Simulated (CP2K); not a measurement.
Wanted: the native input for a CP2K 2026.2 run.

```
Task                                : single point
Functional                          : PBEsol
Potentials or basis                 : POTENTIAL_UZH Bi GTH-PBE-q5, Ca GTH-PBE-q10; GTH_POTENTIALS Mn GTH-PBE-q15; TZVP-MOLOPT-PBE-GTH, TZVP-MOLOPT-SR-GTH basis
Density cutoff                      : 6803 eV
k mesh                              : 7 × 7 × 4
Occupations                         : fermi-dirac, width 0.05 eV
Spin                                : collinear spin, ferromagnetic start
Starting moments                    : [0.0, 0.0, 4.0, 4.0, 0.0] μB
SCF solver                          : diagonalisation with k points
Quickstep method                    : GPW
EPS_DEFAULT                         : 1.0E-10
EPS_SCF                             : 1.0E-6
MAX_SCF                             : 150
SCF_GUESS                           : ATOMIC
k points reduced by the point group : yes
Mesh centred on Gamma               : yes
CHOLESKY                            : OFF
EPS_EIGVAL                          : 1.0E-7
MIXING METHOD                       : PULAY_MIXING
MIXING ALPHA                        : 0.4
NBUFFER                             : 6
NGRIDS                              : 5
Basis sets                          : Bi TZVP-MOLOPT-PBE-GTH-q5, Mn TZVP-MOLOPT-SR-GTH-q15, Ca TZVP-MOLOPT-PBE-GTH-q10
Potentials                          : Bi GTH-PBE-q5 of POTENTIAL_UZH, Mn GTH-PBE-q15 of GTH_POTENTIALS, Ca GTH-PBE-q10 of POTENTIAL_UZH
MULTIPLICITY of the start           : 9
ADDED_MOS                           : [22, 30]
MPI ranks                           : 3
REL_CUTOFF (Ry)                     : 60 Ry
MIXING BETA (1/bohr)                : 1.5 1/bohr
CUTOFF of the grids                 : 500 Ry
```

The system is CaMn2Bi2.

```
CELL_PARAMETERS angstrom
4.62638 0.00000 0.00000
-2.31319 4.00656 0.00000
0.00000 0.00000 7.72879
ATOMIC_POSITIONS crystal
Bi 0.33333 0.66667 0.75119
Bi 0.66667 0.33333 0.24881
Mn 0.33333 0.66667 0.37927
Mn 0.66667 0.33333 0.62074
Ca 0.00000 0.00000 0.00000
```

The cell is a database's computed one.

These files were run (other wordings do the same):

camn2bi2_scf.inp

```
&GLOBAL
  PROJECT camn2bi2_scf
  RUN_TYPE ENERGY_FORCE
  PRINT_LEVEL LOW
&END GLOBAL
&FORCE_EVAL
  METHOD QS
  STRESS_TENSOR ANALYTICAL
  &DFT
    BASIS_SET_FILE_NAME BASIS_MOLOPT_UZH
    BASIS_SET_FILE_NAME BASIS_MOLOPT_UCL
    POTENTIAL_FILE_NAME POTENTIAL_UZH
    UKS T
    MULTIPLICITY 9
    &MGRID
      CUTOFF 500
      REL_CUTOFF 60
      NGRIDS 5
    &END MGRID
    &QS
      METHOD GPW
      EPS_DEFAULT 1.0E-10
    &END QS
    &KPOINTS
      SCHEME MONKHORST-PACK 7 7 4
      GAMMA_CENTERED T
      SYMMETRY T
      SYMMETRY_BACKEND SPGLIB
    &END KPOINTS
    &SCF
      SCF_GUESS ATOMIC
      EPS_SCF 1.0E-6
      MAX_SCF 150
      ADDED_MOS 22 30
      CHOLESKY OFF
      EPS_EIGVAL 1.0E-7
      &DIAGONALIZATION ON
        ALGORITHM STANDARD
      &END DIAGONALIZATION
      &MIXING ON
        METHOD PULAY_MIXING
        ALPHA 0.4
        BETA 1.5
        NBUFFER 6
      &END MIXING
      &SMEAR ON
        METHOD FERMI_DIRAC
        ELECTRONIC_TEMPERATURE 580.23
      &END SMEAR
    &END SCF
    &XC
      &XC_FUNCTIONAL
        &PBE
          PARAMETRIZATION PBESOL
        &END PBE
      &END XC_FUNCTIONAL
    &END XC
    &PRINT
      &KPOINTS ON
      &END KPOINTS
      &MULLIKEN ON
      &END MULLIKEN
      &MO ON
        ENERGIES T
        OCCUPATION_NUMBERS T
        &EACH
          QS_SCF 0
        &END EACH
        ADD_LAST NUMERIC
      &END MO
      &LOWDIN ON
      &END LOWDIN
      &HIRSHFELD ON
        SHAPE_FUNCTION DENSITY
      &END HIRSHFELD
    &END PRINT
  &END DFT
  &SUBSYS
    &CELL
      ABC 4.6263818529 4.6263818530 7.7287920000
      ALPHA_BETA_GAMMA 90.0000000000 90.0000000000 120.0000000000
      PERIODIC XYZ
    &END CELL
    &COORD
      Bi  -0.0000000003 2.6710428083 5.8057989913
      Bi  2.3131909267 1.3355214040 1.9229930087
      Mn  -0.0000000003 2.6710428083 2.9312602979
      Mn  2.3131909267 1.3355214040 4.7975317021
      Ca  0.0000000000 0.0000000000 0.0000000000
    &END COORD
    &KIND Bi
      BASIS_SET TZVP-MOLOPT-PBE-GTH-q5
      POTENTIAL GTH-PBE-q5
    &END KIND
    &KIND Mn
      BASIS_SET TZVP-MOLOPT-SR-GTH-q15
      POTENTIAL GTH-PBE-q15
      POTENTIAL_FILE_NAME GTH_POTENTIALS
      MAGNETIZATION 4.0
    &END KIND
    &KIND Ca
      BASIS_SET TZVP-MOLOPT-PBE-GTH-q10
      POTENTIAL GTH-PBE-q10
    &END KIND
    &PRINT
      &ATOMIC_COORDINATES ON
      &END ATOMIC_COORDINATES
      &CELL ON
      &END CELL
    &END PRINT
  &END SUBSYS
  &PRINT
    &FORCES ON
    &END FORCES
    &STRESS_TENSOR ON
    &END STRESS_TENSOR
  &END PRINT
&END FORCE_EVAL
```

Potentials or basis: POTENTIAL_UZH Bi GTH-PBE-q5, Ca GTH-PBE-q10; GTH_POTENTIALS Mn GTH-PBE-q15; TZVP-MOLOPT-PBE-GTH, TZVP-MOLOPT-SR-GTH basis.

Run with:

```sh
$ OMP_NUM_THREADS=1 mpirun -n 3 cp2k.psmp -i camn2bi2_scf.inp -o camn2bi2_scf.out
```

Results of the run:

```yaml
Pressure: -0.5 GPa
Largest_force: 0.050 eV/Å
Net_moment: 9.27 μB per cell
Absolute_moment: 9.41 μB per cell
Site_moments: Bi -0.16; Mn +4.70; Ca +0.17 μB
Mulliken_charges: Bi -0.39; Mn +0.09; Ca +0.61 e
Hirshfeld_charges: Bi -0.10; Mn +0.05; Ca +0.10 e
```

Caveat: Mulliken charges move with the basis; the potentials were made for another functional, which shifts forces and pressure; the basis of atomic orbitals isn't converged, which shifts pressures, moduli and gaps.

It took 2.9 min on 3 MPI ranks on Arm Neoverse V1, with other jobs on the host.
